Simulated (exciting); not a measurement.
Runs of exciting sodium on SiC (Moissanite 3C). It takes space group F-43m (No. 216, cubic). Conventional cell: a = 4.358 Å, b = 4.358 Å, c = 4.358 Å, α = 90.00°, β = 90.00°, γ = 90.00°. Si (site symmetry -43m) is surrounded by 4 C at 1.89 Å. Around C (site symmetry -43m) lie 4 Si at 1.89 Å. 

```tsv
task	level	potentials or basis	spin	cell	k mesh	smearing	outputlevel	gmaxvr (cutoff of density and potential)	nempty	valence relativity	maxscl	rgkmax	other keys	mesh quality	gap on the mesh (eV)	moment (μB)
single point	LDA	all-electron LAPW+lo, shipped species files, valence relativity iora*	off	as given	7 × 7 × 7, shifted	gaussian 0.01 eV	low	14 1/bohr	10	iora*	60	6.5	-	not flagged	1.55	-
band structure	LDA-PZ	all-electron LAPW+lo, shipped species files, valence relativity iora*	off	as given	10 × 10 × 10	methfessel-paxton 0.136 eV	normal	14 1/bohr	10	iora*	60	6.5	-	not flagged	1.31	-
single point	PBEsol+TS	all-electron LAPW+lo, shipped species files, valence relativity zora	collinear, ferromagnetic start	as given	8 × 8 × 8	gaussian 0.013606 eV	normal	14 1/bohr	20	zora	90	7.5	swidth = 0.0005; ValenceRelativity = zora	not flagged	1.24	0.00
single point	PBEsol+TS	all-electron LAPW+lo, shipped species files, valence relativity iora*	off	volume scaled by 1.08	10 × 10 × 10	fermi-dirac 0.01 eV	high	14 1/bohr	10	iora*	60	7.5	several, not listed	not flagged	1.31	-
density of states	LDA	all-electron LAPW+lo, shipped species files, valence relativity iora*	collinear, ferromagnetic start	as given	7 × 7 × 7	fermi-dirac 0.1 eV	normal	14 1/bohr	20	iora*	90	6.5	-	not flagged	1.55	0.00
real-space fields	PBE+D2	all-electron LAPW+lo, shipped species files, valence relativity iora*	off	atoms moved at random, drawn with an rms of 0.1 Å	5 × 5 × 5	gaussian 0.05 eV	high	18 1/bohr	10	iora*	60	6.5	gmaxvr = 18; deband = 0.001	coarse	0.93	-
band structure	RPBE+D2	all-electron LAPW+lo, shipped species files, valence relativity iora*	off	as given	10 × 10 × 10	gaussian 0.1 eV	high	14 1/bohr	10	iora*	60	6.5	-	not flagged	(a)	-
```

**Question.** Estimate the missing entries.

**Answer.** (a) 1.37.

Caveats: some runs use coarse meshes; an odd mesh through Γ misses points on the zone boundary, where band edges often lie (some runs); the dispersion energy is computed afterwards and isn't part of the total energy (some runs).

Cost: 7 timed runs behind this (inputs of 2 atoms) needed 33 s to 5.3 min of wall time each (median 2 min), on 1 to 2 threads of various AMD EPYC and Arm Neoverse processors. Among them: LDA single point, 33 s on 2 threads; LDA-PZ band structure, 72 s on one thread; RPBE+D2 band structure, 81 s on one thread. Each time covers all that its run computed. The hosts were shared with other jobs.
